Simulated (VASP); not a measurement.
# AlCu3 (Fm-3m) in VASP: further runs

One crystal, AlCu3, is run at these levels: PBE; tasks: single point.

Everything below comes from runs of VASP 6.6.1. Logs are shortened: lines on timing, memory, paths and dates and some standing lists are left out, and cuts for length are marked.

### Step 1. The crystal as given

It takes space group Fm-3m (No. 225, cubic). Conventional cell: a = 5.776 Å, b = 5.776 Å, c = 5.776 Å, α = 90.00°, β = 90.00°, γ = 90.00°. Cu (site symmetry -43m) is surrounded by 4 Al at 2.50 Å and 4 Cu at 2.50 Å. Around Cu (site symmetry m-3m) lie 8 Cu at 2.50 Å. Al (site symmetry m-3m) is surrounded by 8 Cu at 2.50 Å.

The cell comes from a database or a generator and needn't be the stable form of this composition.

### Step 2. Single point, PBE

INCAR reads:

```
  PREC = Accurate
  ENCUT = 350
  EDIFF = 1E-6
  ISMEAR = 0
  SIGMA = 0.1
  LREAL = F
  LASPH = T
  NELM = 100
  ALGO = Normal
  ISIF = 2
  LWAVE = F
  LCHARG = F
  GGA = PE
  NBANDS = 26
  ADDGRID = F
```

KPOINTS reads:

```
Automatic mesh
0
Gamma
  6 6 6
```

POSCAR reads:

```
AlCu3
1.0
    0.0000000000      2.8880109880      2.8880109880
    2.8880109880      0.0000000000      2.8880109880
    2.8880109880      2.8880109880      0.0000000000
Cu Al
3 1
Direct
    0.7356810000      0.7300070000      0.7614400000
    0.2731870000      0.2520390000      0.2306780000
    0.5098200000      0.5036970000      0.4975940000
   -0.0032560000      0.0106290000     -0.0174080000
```

Potentials or basis: VASP PAW PBE potentials, release 64 (Cu, Al).

Command:

```console
> cat potpaw_PBE.64/Cu/POTCAR potpaw_PBE.64/Al/POTCAR > POTCAR
> mpirun -np 1 vasp_std > vasp.out
```

OUTCAR:

```text
PREC = Accurate
   ENCUT = 350
   EDIFF = 1E-6
   ISMEAR = 0
   LREAL = F
   LASPH = T
   NELM = 100
   ISIF = 2
   GGA = PE

 Found    112 irreducible k-points:

 Following reciprocal coordinates:
            Coordinates               Weight
  0.000000  0.000000  0.000000      1.000000
  0.166667  0.000000  0.000000      2.000000
  0.000000  0.166667  0.000000      2.000000
  0.000000  0.000000  0.166667      2.000000
  0.166667  0.166667  0.166667      2.000000
  0.333333  0.000000  0.000000      2.000000
   k-points           NKPTS =    112   k-points in BZ     NKDIM =    112   number of bands    NBANDS=     26
   number of dos      NEDOS =    301   number of ions     NIONS =      4
   total plane-waves  NPLWV =  21952
   dimension x,y,z NGX =    28 NGY =   28 NGZ =   28
   dimension x,y,z NGXF=    56 NGYF=   56 NGZF=   56
   ions per type =               3   1
   NGX,Y,Z   is equivalent  to a cutoff of  11.40, 11.40, 11.40 a.u.
   NGXF,Y,Z  is equivalent  to a cutoff of  22.79, 22.79, 22.79 a.u.
 SYSTEM =  unknown system
   PREC   = accura    normal or accurate (medium, high low for compatibility)
   ISTART =      0    job   : 0-new  1-cont  2-samecut
   ICHARG =      2    charge: 1-file 2-atom 10-const
   ISPIN  =      1    spin polarized calculation?
   LNONCOLLINEAR =      F non collinear calculations
   LSORBIT =      F    spin-orbit coupling
   LASPH  =      T    aspherical Exc in radial PAW
   ENCUT  =  350.0 eV  25.72 Ry    5.07 a.u.   6.23  6.23  6.23*2*pi/ulx,y,z
   NELM   =    100;   NELMIN=  2; NELMDL= -5     # of ELM steps
   EDIFF  = 0.1E-05   stopping-criterion for ELM
   LREAL  =      F    real-space projection
   EDIFFG = 0.1E-04   stopping-criterion for IOM
   NSW    =      0    number of steps for IOM
   IBRION =     -1    ionic relax: 0-MD 1-quasi-New 2-CG
   NFREE  =      0    steps in history (QN), initial steepest desc. (CG)
   ISIF   =      2    stress and relaxation
   ISYM   =      2    0-nonsym 1-usesym 2-fastsym
   POTIM  = 0.5000    time-step for ionic-motion
   TEBEG  =    0.0;   TEEND  =   0.0 temperature during run
   PSTRESS=    0.0 pullay stress
   NELECT =      36.0000    total number of electrons
   NUPDOWN=      -1.0000    fix difference up-down
   EMIN   =  10.00;   EMAX   =-10.00  energy-range for DOS
   EFERMI =   0.00;   METHOD = LEGACY
   ISMEAR =     0;   SIGMA  =   0.10  broadening in eV -4-tet -1-fermi 0-gaus
   EFERMI_NEDOS =   21; number of points for ismear=-14 and -15
   IALGO  =     38    algorithm
   IMIX   =      4    mixing-type and parameters
     AMIX     =   0.40;   BMIX     =  1.00
     AMIX_MAG =   1.60;   BMIX_MAG =  1.00
  volume/ion in A,a.u.               =      12.04        81.28
  Fermi-wavevector in a.u.,A,eV,Ry     =   1.485594  2.807366 30.027919  2.206990
  Thomas-Fermi vector in A             =   2.598986
   LORBIT       =      0    0 simple, 1 ext, 2 COOP (PROOUT), +10 PAW based schemes
   GGA     = PE    functional components
   LHFCALC =     F    Hartree Fock is set to
   AEXX    =    0.0000 exact exchange contribution
   IVDW    =     0    specifies the selected vdW correction
   LEPSILON=     F    determine dielectric tensor
   LRPA    =     F    only Hartree local field effects (RPA)
 non-spin polarized calculation
 Gauss-broadening in eV      SIGMA  =   0.10
  energy-cutoff  :      350.00
  volume of cell :       48.18
 maximum number of plane-waves:       725
 NGX is ok and might be reduce to    28
   NGX = 13   NGY = 13   NGZ = 13

 number of electron      36.0000004 magnetization

 Free energy of the ion-electron system (eV)
  ---------------------------------------------------
  ext. energy  EPLUGINS =         0.00000000
  ---------------------------------------------------
  free energy    TOTEN  =       -15.47275568 eV

  energy without entropy =      -15.46704996  energy(sigma->0) =      -15.46990282

 E-fermi :   8.6938     XC(G=0): -12.3217

 val. band max:        8.6892053824   @ k =   0.1667   0.1667   0.3333
 cond. band min:       8.7768785016   @ k =   0.1667   0.1667   0.3333
 fundamental gap:      0.0876731192
 Fermi energy:         8.6938418179

 k-point     1 :       0.0000    0.0000    0.0000
  band No.  band energies     occupation
      1      -1.9271      2.00000
      2       3.9046      2.00000
      3       3.9544      2.00000
      4       4.0287      2.00000
      5       4.0562      2.00000
      6       4.0952      2.00000
[... 18 lines left out ...]
     25      15.4194      0.00000
     26      15.6791      0.00000

 k-point     2 :       0.1667    0.0000    0.0000
  band No.  band energies     occupation
      1      -1.5436      2.00000
      2       3.8335      2.00000
      3       3.9256      2.00000
      4       3.9369      2.00000
      5       4.2222      2.00000
      6       4.2809      2.00000
[... 18 lines left out ...]
     25      15.0886      0.00000
     26      15.8177      0.00000

 k-point     3 :       0.0000    0.1667    0.0000
  band No.  band energies     occupation
      1      -1.5436      2.00000
      2       3.8349      2.00000
      3       3.9238      2.00000
      4       3.9392      2.00000
      5       4.2142      2.00000
      6       4.2850      2.00000
[... 18 lines left out ...]
     25      15.1117      0.00000
     26      15.8358      0.00000

 k-point     4 :       0.0000    0.0000    0.1667
  band No.  band energies     occupation
      1      -1.5445      2.00000
      2       3.8630      2.00000
      3       3.9032      2.00000
      4       3.9374      2.00000
      5       4.2103      2.00000
      6       4.2648      2.00000
[... 18 lines left out ...]
     25      15.2103      0.00000
     26      15.8700      0.00000

 k-point     5 :       0.1667    0.1667    0.1667
  band No.  band energies     occupation
      1      -1.5445      2.00000
      2       3.8602      2.00000
      3       3.9051      2.00000
      4       3.9369      2.00000
      5       4.2089      2.00000
      6       4.2697      2.00000
[... 18 lines left out ...]
     25      15.1997      0.00000
     26      15.8681      0.00000

 k-point     6 :       0.3333    0.0000    0.0000
  band No.  band energies     occupation
      1      -0.4300      2.00000
      2       3.0568      2.00000
      3       3.9895      2.00000
      4       4.0105      2.00000
      5       4.4741      2.00000
      6       4.5552      2.00000
[... 18 lines left out ...]
     25      17.0651      0.00000
     26      18.0453      0.00000

 [... further k-points ...]
[... 5 lines left out ...]
  --------------------------------------------------------------------------------------
  -------------------------------------------------------------------------------------
  Total        2.2628255      2.2615201      2.2447562     -0.0648616      0.0272701      0.0185020
  in kB       75.2549601     75.2115447     74.6540273     -2.1571058      0.9069229      0.6153215
  external PRESSURE =      75.0401774 kB  Pullay stress =       0.0000000 kB

 VOLUME and BASIS-vectors are now :
 -----------------------------------------------------------------------------
  energy-cutoff  :      350.00
  volume of cell :       48.18
      direct lattice vectors                 reciprocal lattice vectors
     0.000000000  2.888010988  2.888010988    -0.173129535  0.173129535  0.173129535
     2.888010988  0.000000000  2.888010988     0.173129535 -0.173129535  0.173129535
     2.888010988  2.888010988  0.000000000     0.173129535  0.173129535 -0.173129535

 POSITION                                       TOTAL-FORCE (eV/Angst)
 -----------------------------------------------------------------------------------
      4.30732      4.32370      4.23292         0.226252     -0.041272      0.916178
      1.39409      1.45517      1.51686         0.318455     -0.214874     -0.394011
      2.89174      2.90942      2.92705        -0.323734     -0.269644     -0.322966
      2.86843      5.71634      2.90930        -0.220973      0.525790     -0.199202
 -----------------------------------------------------------------------------------
    total drift:                               -0.001676     -0.001054      0.001377

  FREE ENERGIE OF THE ION-ELECTRON SYSTEM (eV)
  ---------------------------------------------------
  free  energy   TOTEN  =       -15.4727556836 eV

  energy  without entropy=      -15.4670499602  energy(sigma->0) =      -15.46990282
```

Run time: 93 s. Hardware: 1 thread of Intel Xeon Platinum 8259CL at 2.50GHz (Skylake/Cascade Lake), shared host; peak memory 0.19 GiB.

The run converged, but some of its settings lie outside the range that counts as converged, so its numbers aren't taken as properties of the crystal.

What came out:

```yaml
Free_energy: -15.4728 eV
Pressure: 7.5 GPa
Largest_force: 0.945 eV/Å
Band_gap_on_the_k_mesh: none (metal or under the smearing width)
```

Caveat: the cutoff is under 1.25 times the usual one of these potentials, so pressure, stress and relaxed cells hold a basis-set (Pulay) error.

### Step 3. Single point, PBE

INCAR: that of step 2 with these lines changed.

```diff
@@ -1,3 +1,3 @@
   PREC = Accurate
-  ENCUT = 350
+  ENCUT = 400
   EDIFF = 1E-6
```

KPOINTS is that of step 2.

POSCAR reads:

```
AlCu3
1.0
    0.0000000000      2.8880109880      2.8880109880
    2.8880109880      0.0000000000      2.8880109880
    2.8880109880      2.8880109880      0.0000000000
Cu Al
3 1
Direct
    0.7500000000      0.7500000000      0.7500000000
    0.2500000000      0.2500000000      0.2500000000
    0.5000000000      0.5000000000      0.5000000000
    0.0000000000      0.0000000000      0.0000000000
```

Potentials or basis: VASP PAW PBE potentials, release 64 (Cu, Al).

Command:

```console
> cat potpaw_PBE.64/Cu/POTCAR potpaw_PBE.64/Al/POTCAR > POTCAR
> mpirun -np 1 vasp_std > vasp.out
```

It took 18 s on 1 thread of Intel Xeon Platinum 8259CL at 2.50GHz (Skylake/Cascade Lake), shared host; peak memory 0.15 GiB.

The run converged, but some of its settings lie outside the range that counts as converged, so its numbers aren't taken as properties of the crystal.

What came out:

- Free energy: -15.5517 eV
- Pressure: 6.0 GPa
- Band gap on the k mesh: none (metal or under the smearing width)
